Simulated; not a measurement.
# CuCl2 (P4/mmm): further runs, part 2 of 2

## Step 3: Single point, PBEsol, 27.65 Å³/atom (volume scaled by 0.94)

input.yaml reads:

```yaml
crystal:
  lattice:
    - [4.4283639832, 0.0, 0.0]
    - [0.0, 4.4283639832, 0.0]
    - [0.0, 0.0, 4.2295706966]
  atoms:
    - { symbol: Cu, position: [0.0, 0.0, 0.0] }
    - { symbol: Cl, position: [0.0, 0.5, 0.0] }
    - { symbol: Cl, position: [0.5, 0.0, 0.0] }
kpoints:
  mp_grid: { grid: [6, 6, 6] }
scf:
  occupations: { method: fermi_dirac, width: 0.05 }
hamiltonian:
  xc: pbesol
  pseudopotentials: { kind: all_electron, lapw: { basis_error: 0.001 } }
output:
  forces: true
  stress: true
  eigenvalues: true
```

Potentials or basis: all-electron LAPW, scalar-relativistic.

Command:

```bash
dft run input.yaml --threads 2 --pin off --max-ram 8192MiB --backend cpu --events-out ev --progress --plain --runs-dir out
```

Run time: 17 s. Hardware: 2 threads of Arm Neoverse V2, shared host; peak memory 0.47 GiB.

Results (log left out):

| Item | Value |
| --- | --- |
| Free energy | -70077.3740 eV |
| Pressure | 0.7 GPa |
| Band gap on the k mesh | none (metal or under the smearing width) |

Caveat: this functional lacks dispersion, which binds the layers, so the pressure and a relaxed spacing across them are unreliable; an odd number of electrons without spin polarisation forces a metal; a magnetic or distorted state may lie lower; the run has no spin polarisation; semilocal functionals often make such compounds metallic where correlation or magnetic order opens a gap, which also shifts bond lengths.

## Step 4: Single point, PBEsol, 28.24 Å³/atom (volume scaled by 0.96)

input.yaml, as its differences from that of step 3:

```diff
@@ -2,5 +2,5 @@
   lattice:
-    - [4.4283639832, 0.0, 0.0]
-    - [0.0, 4.4283639832, 0.0]
-    - [0.0, 0.0, 4.2295706966]
+    - [4.4595506726, 0.0, 0.0]
+    - [0.0, 4.4595506726, 0.0]
+    - [0.0, 0.0, 4.2593573872]
   atoms:
```

Command:

```bash
dft run input.yaml --threads 2 --pin off --max-ram 8192MiB --backend cpu --events-out ev --progress --plain --runs-dir out
```

Wall time 17 s (2 threads of Arm Neoverse V2, shared host); peak memory 0.47 GiB.

The run converged. Its results:

- Free energy: -70077.3765 eV
- Pressure: -0.2 GPa
- Band gap on the k mesh: none (metal or under the smearing width)

Caveat: this functional lacks dispersion, which binds the layers, so the pressure and a relaxed spacing across them are unreliable; an odd number of electrons without spin polarisation forces a metal; a magnetic or distorted state may lie lower; the run has no spin polarisation; semilocal functionals often make such compounds metallic where correlation or magnetic order opens a gap, which also shifts bond lengths.

## Step 5: Single point, PBEsol, 28.82 Å³/atom (volume scaled by 0.98)

input.yaml, as its differences from that of step 4:

```diff
@@ -2,5 +2,5 @@
   lattice:
-    - [4.4595506726, 0.0, 0.0]
-    - [0.0, 4.4595506726, 0.0]
-    - [0.0, 0.0, 4.2593573872]
+    - [4.4903071663, 0.0, 0.0]
+    - [0.0, 4.4903071663, 0.0]
+    - [0.0, 0.0, 4.288733194]
   atoms:
```

Command:

```bash
dft run input.yaml --threads 2 --pin off --max-ram 8192MiB --backend cpu --events-out ev --progress --plain --runs-dir out
```

Wall time 17 s (2 threads of Arm Neoverse V2, shared host); peak memory 0.47 GiB.

Results (log left out):

| Property | Result |
| --- | --- |
| Free energy | -70077.3701 eV |
| Pressure | -1.0 GPa |
| Band gap on the k mesh | none (metal or under the smearing width) |

Caveat: this functional lacks dispersion, which binds the layers, so the pressure and a relaxed spacing across them are unreliable; an odd number of electrons without spin polarisation forces a metal; a magnetic or distorted state may lie lower; the run has no spin polarisation; semilocal functionals often make such compounds metallic where correlation or magnetic order opens a gap, which also shifts bond lengths.

## Step 6: Single point, PBEsol, 29.41 Å³/atom

input.yaml, as its differences from that of step 5:

```diff
@@ -2,5 +2,5 @@
   lattice:
-    - [4.4903071663, 0.0, 0.0]
-    - [0.0, 4.4903071663, 0.0]
-    - [0.0, 0.0, 4.288733194]
+    - [4.520648, 0.0, 0.0]
+    - [0.0, 4.520648, 0.0]
+    - [0.0, 0.0, 4.317712]
   atoms:
```

Potentials or basis: all-electron LAPW, scalar-relativistic.

Command:

```bash
dft run input.yaml --threads 2 --pin off --max-ram 8192MiB --backend cpu --events-out ev --progress --plain --runs-dir out
```

It took 16 s on 2 threads of Arm Neoverse V2, shared host; peak memory 0.47 GiB.

It converged, with:

- Free energy: -70077.3558 eV
- Pressure: -1.6 GPa
- Band gap on the k mesh: none (metal or under the smearing width)

Caveat: this functional lacks dispersion, which binds the layers, so the pressure and a relaxed spacing across them are unreliable; an odd number of electrons without spin polarisation forces a metal; a magnetic or distorted state may lie lower; the run has no spin polarisation; semilocal functionals often make such compounds metallic where correlation or magnetic order opens a gap, which also shifts bond lengths.

## Step 7: Single point, PBEsol, 30.00 Å³/atom (volume scaled by 1.02)

input.yaml, as its differences from that of step 6:

```diff
@@ -2,5 +2,5 @@
   lattice:
-    - [4.520648, 0.0, 0.0]
-    - [0.0, 4.520648, 0.0]
-    - [0.0, 0.0, 4.317712]
+    - [4.5505869387, 0.0, 0.0]
+    - [0.0, 4.5505869387, 0.0]
+    - [0.0, 0.0, 4.3463069525]
   atoms:
```

Command:

```bash
dft run input.yaml --threads 2 --pin off --max-ram 8192MiB --backend cpu --events-out ev --progress --plain --runs-dir out
```

Wall time 15 s (2 threads of Arm Neoverse V2, shared host); peak memory 0.47 GiB.

The run converged. Its results:

| Property | Result |
| --- | --- |
| Free energy | -70077.3345 eV |
| Pressure | -2.2 GPa |
| Band gap on the k mesh | none (metal or under the smearing width) |

Caveat: this functional lacks dispersion, which binds the layers, so the pressure and a relaxed spacing across them are unreliable; an odd number of electrons without spin polarisation forces a metal; a magnetic or distorted state may lie lower; the run has no spin polarisation; semilocal functionals often make such compounds metallic where correlation or magnetic order opens a gap, which also shifts bond lengths.

## Step 8: Single point, PBEsol, 30.59 Å³/atom (volume scaled by 1.04)

input.yaml, as its differences from that of step 7:

```diff
@@ -2,5 +2,5 @@
   lattice:
-    - [4.5505869387, 0.0, 0.0]
-    - [0.0, 4.5505869387, 0.0]
-    - [0.0, 0.0, 4.3463069525]
+    - [4.5801370326, 0.0, 0.0]
+    - [0.0, 4.5801370326, 0.0]
+    - [0.0, 0.0, 4.3745305158]
   atoms:
```

Command:

```bash
dft run input.yaml --threads 2 --pin off --max-ram 8192MiB --backend cpu --events-out ev --progress --plain --runs-dir out
```

It took 15 s on 2 threads of Arm Neoverse V2, shared host; peak memory 0.47 GiB.

It converged, with:

```
Free energy            : -70077.3071 eV
Pressure               : -2.7 GPa
Band gap on the k mesh : none (metal or under the smearing width)
```

Caveat: this functional lacks dispersion, which binds the layers, so the pressure and a relaxed spacing across them are unreliable; an odd number of electrons without spin polarisation forces a metal; a magnetic or distorted state may lie lower; the run has no spin polarisation; semilocal functionals often make such compounds metallic where correlation or magnetic order opens a gap, which also shifts bond lengths.

## Step 9: Single point, PBEsol, 31.18 Å³/atom (volume scaled by 1.06)

input.yaml, as its differences from that of step 8:

```diff
@@ -2,5 +2,5 @@
   lattice:
-    - [4.5801370326, 0.0, 0.0]
-    - [0.0, 4.5801370326, 0.0]
-    - [0.0, 0.0, 4.3745305158]
+    - [4.6093106665, 0.0, 0.0]
+    - [0.0, 4.6093106665, 0.0]
+    - [0.0, 0.0, 4.4023945187]
   atoms:
```

Potentials or basis: all-electron LAPW, scalar-relativistic.

Command:

```bash
dft run input.yaml --threads 2 --pin off --max-ram 8192MiB --backend cpu --events-out ev --progress --plain --runs-dir out
```

It took 16 s on 2 threads of Arm Neoverse V2, shared host; peak memory 0.47 GiB.

It converged, with:

| Property | Result |
| --- | --- |
| Free energy | -70077.2743 eV |
| Pressure | -3.2 GPa |
| Band gap on the k mesh | none (metal or under the smearing width) |

Caveat: this functional lacks dispersion, which binds the layers, so the pressure and a relaxed spacing across them are unreliable; an odd number of electrons without spin polarisation forces a metal; a magnetic or distorted state may lie lower; the run has no spin polarisation; semilocal functionals often make such compounds metallic where correlation or magnetic order opens a gap, which also shifts bond lengths.
